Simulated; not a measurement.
Wanted: the native input for a run.

| Quantity | Value |
| --- | --- |
| Task | relaxation of cell and atoms |
| Functional | PBE |
| Potentials or basis | built-in PAW |
| Cutoff | 420 eV (not typed: the program's choice for these potentials) |
| k mesh | 4 × 4 × 4 |
| Occupations | fermi-dirac, width 0.05 eV |
| Spin | no spin polarisation |

Crystal: ZrO2.

```
Zr O
1.0
     5.26000    0.00000    0.00000
     0.00000    5.06800    0.00000
     0.00000    0.00000    5.07700
Zr O
4 8
Cartesian
  2.7878 3.7148 1.2692
  2.4722 1.3532 3.8077
  0.1578 1.3532 1.2692
  5.1022 3.7148 3.8077
  3.8345 2.3465 2.5385
  1.4255 2.7215 0.0000
  1.2045 2.7215 2.5385
  4.0555 2.3465 0.0000
  4.5289 4.7234 2.0003
  0.7311 0.3446 4.5388
  1.8989 0.3446 2.0003
  3.3611 4.7234 4.5388
```

Measurements of this composition are mostly on another form, of space group No. 14.

These files were run (other wordings do the same):

input.yaml

```yaml
crystal:
  lattice:
    - [5.26, 0.0, 0.0]
    - [0.0, 5.068, 0.0]
    - [0.0, 0.0, 5.077]
  atoms:
    - { symbol: Zr, position: [0.53, 0.733, 0.25] }
    - { symbol: Zr, position: [0.47, 0.267, 0.75] }
    - { symbol: Zr, position: [0.03, 0.267, 0.25] }
    - { symbol: Zr, position: [0.97, 0.733, 0.75] }
    - { symbol: O, position: [0.729, 0.463, 0.5] }
    - { symbol: O, position: [0.271, 0.537, 0.0] }
    - { symbol: O, position: [0.229, 0.537, 0.5] }
    - { symbol: O, position: [0.771, 0.463, 0.0] }
    - { symbol: O, position: [0.861, 0.932, 0.394] }
    - { symbol: O, position: [0.139, 0.068, 0.894] }
    - { symbol: O, position: [0.361, 0.068, 0.394] }
    - { symbol: O, position: [0.639, 0.932, 0.894] }
hamiltonian:
  xc: pbe
  pseudopotentials: { kind: paw }
kpoints:
  mp_grid: { grid: [4, 4, 4] }
scf:
  occupations: { method: fermi_dirac, width: 0.05 }
output:
  forces: true
  stress: true
  eigenvalues: true
  write_density: true
  write_potential: true
  elf: true
  volumetric_format: npy
relax:
  f_tol: 0.01
  max_steps: 40
  cell: { stress_tol: 0.05 }
```

Potentials or basis: built-in PAW.

Command:

```sh
$ dft run input.yaml --threads 4 --pin off --max-ram 11264MiB --backend cpu --events-out ev --progress --plain --runs-dir out
```

Results of the run:

The relaxed volume is 11.60 Å³/atom, the relaxed cell is a = 5.324 Å, b = 5.098 Å, c = 5.128 Å, α = 90.00°, β = 90.00°, γ = 90.00° and the space group after relaxing (to 0.05 Å) is Pca2_1 (No. 29). The energy gained by relaxing is 7.1 meV/atom, the ionic steps are 9 and the pressure after relaxing is 0.0 GPa. The largest force after relaxing is 0.007 eV/Å. The band gap on the k mesh is 3.86 eV, indirect (least direct gap 3.99 eV).

Caveat: the plane-wave basis is chosen anew once the cell has moved, so the energies of steps on either side of that aren't comparable; the pressure holds a Pulay correction of +0.7 GPa for the finite cutoff.

Run time: 47 s on 4 threads of Arm Neoverse V2, on a shared host, peak memory 0.56 GiB.
